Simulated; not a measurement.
LiAg: where the heat goes in a short trajectory

All numbers below come from DFT PBEsol, scalar-relativistic, plane waves, PAW. The runs took a 420 eV cutoff, a shifted (0.5, 0.5, 0.5 steps) 2×2×2 mesh and Fermi–Dirac smearing (0.1 eV). The mesh is coarse. No spin polarisation.

16 atoms start on the lattice sites below (V = 264.5 Å³, 1.04 times the source cell's; static pressure -4.30 GPa, largest force component 0.00 eV/Å) with velocities drawn for 1200 K; constant energy, at which the real crystal may have melted, fixed cell, 59 steps of 0.75 fs.

```
CELL_PARAMETERS angstrom
0.00000 0.00000 -6.41938
0.00000 -6.41938 0.00000
-6.41938 0.00000 0.00000
ATOMIC_POSITIONS crystal
Li 0.50000 0.50000 0.50000
Li 0.00000 0.50000 0.50000
Li 0.50000 0.00000 0.50000
Li 0.00000 0.00000 0.50000
Li 0.50000 0.50000 0.00000
Li 0.00000 0.50000 0.00000
Li 0.50000 0.00000 0.00000
Li 0.00000 0.00000 0.00000
Ag 0.25000 0.25000 0.25000
Ag 0.75000 0.25000 0.25000
Ag 0.25000 0.75000 0.25000
Ag 0.75000 0.75000 0.25000
Ag 0.25000 0.25000 0.75000
Ag 0.75000 0.25000 0.75000
Ag 0.25000 0.75000 0.75000
Ag 0.75000 0.75000 0.75000
```

| t (fs) | T (K) | kinetic energy (meV/atom) | potential energy over the first frame (meV/atom) | P with the kinetic part (GPa) |
| --- | --- | --- | --- | --- |
| 0.0 | 1200 | 145.4 | 0.0 | -3.29 |
| 3.0 | 1185 | 143.6 | 1.8 | -3.27 |
| 6.0 | 1143 | 138.5 | 6.9 | -3.19 |
| 9.0 | 1079 | 130.7 | 14.7 | -3.07 |
| 12.0 | 1000 | 121.2 | 24.3 | -2.93 |
| 15.0 | 916 | 111.0 | 34.4 | -2.77 |
| 18.0 | 838 | 101.5 | 43.9 | -2.62 |
| 21.0 | 774 | 93.8 | 51.6 | -2.48 |
| 24.0 | 732 | 88.7 | 56.7 | -2.36 |
| 27.0 | 714 | 86.5 | 58.9 | -2.27 |
| 30.0 | 719 | 87.1 | 58.3 | -2.21 |
| 33.0 | 741 | 89.7 | 55.7 | -2.18 |
| 36.0 | 771 | 93.4 | 52.0 | -2.15 |
| 39.0 | 800 | 97.0 | 48.5 | -2.11 |
| 42.0 | 821 | 99.5 | 46.0 | -2.06 |

T counts 3N − 3 degrees of freedom. Means over every step of the second half, not only the rows shown: T = 760 K, kinetic energy 92.2 meV/atom, potential energy 53.3 meV/atom, P = -2.19 GPa.

Q: Does the potential energy follow equipartition for harmonic vibrations?

A: In a harmonic crystal each vibration holds as much potential as kinetic energy on average, here 92.2 meV/atom. The run has 53.3, a ratio of 0.58. The deficit can mean that slow modes haven't yet taken up their share, or that the atoms found a lower arrangement than the start. At constant energy a start from the lattice sites hands about half of the kinetic energy to the potential, so T should settle near 600 K. So short a run gives a rough mean. Electronic entropy is part of the potential energy at this smearing.

Q: Split the rise of pressure into the kinetic part and the rest. Can a thermal Grüneisen parameter be estimated?

A: The program counts the kinetic part as N k_B T/V = 0.64 GPa. The pressure lies 2.11 GPa over the static one in all, so the forces add 1.47 GPa. The potential energy lies far under its harmonic share, so slow or unstable modes may dominate and no γ is drawn.

Cost: 1 run of about 7.5 core-minutes (earlier runs that led there not counted), on Arm Neoverse V1 (shared hosts).